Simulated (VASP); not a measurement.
PbI2: equation of state with PBE

The system is PbI2.

```
Pb I
1.0
     4.55500    0.00000    0.00000
    -2.27750    3.94475    0.00000
     0.00000    0.00000    6.97700
Pb I
1 2
Direct
  0.00000 0.00000 0.00000
  0.66667 0.33333 0.73500
  0.33333 0.66667 0.26500
```

```json
{
  "Program": "VASP 6.6.1",
  "Task": "equation of state",
  "Functional": "PBE",
  "Potentials or basis": "VASP PAW PBE potentials, release 64 (Pb_d, I)",
  "Cutoff": "520 eV",
  "k mesh": "7 × 7 × 4",
  "Occupations": "fermi-dirac, width 0.05 eV",
  "Spin": "no spin polarisation"
}
```

```json
{
  "Equilibrium volume": "44.71 Å³/atom (rough: see the caveat)",
  "Bulk modulus at fixed shape and positions": "23 GPa (rough)"
}
```

Energy against volume, from the lowest point:
```
volume (Å³/atom)  energy (meV/atom)
          39.281              60.61
          40.117              41.63
          40.953              26.72
          41.788              15.44
          42.624               7.44
          43.460               2.40
          44.296               0.00
```

All runs of the series together: 5.6 min on 1 thread of Intel(R) Xeon(R) Platinum 8559C (Emerald Rapids), on a shared host.

Caveat: the minimum lies near or beyond the end of the volumes run; the cell was scaled at fixed shape and fractional positions, which overstates the stiffness of a crystal with free parameters, most of all of layers and chains; this functional lacks dispersion, which binds the layers, so the pressure and a relaxed spacing across them are unreliable. The run has no spin-orbit coupling, so splittings on I, Pb are missing.
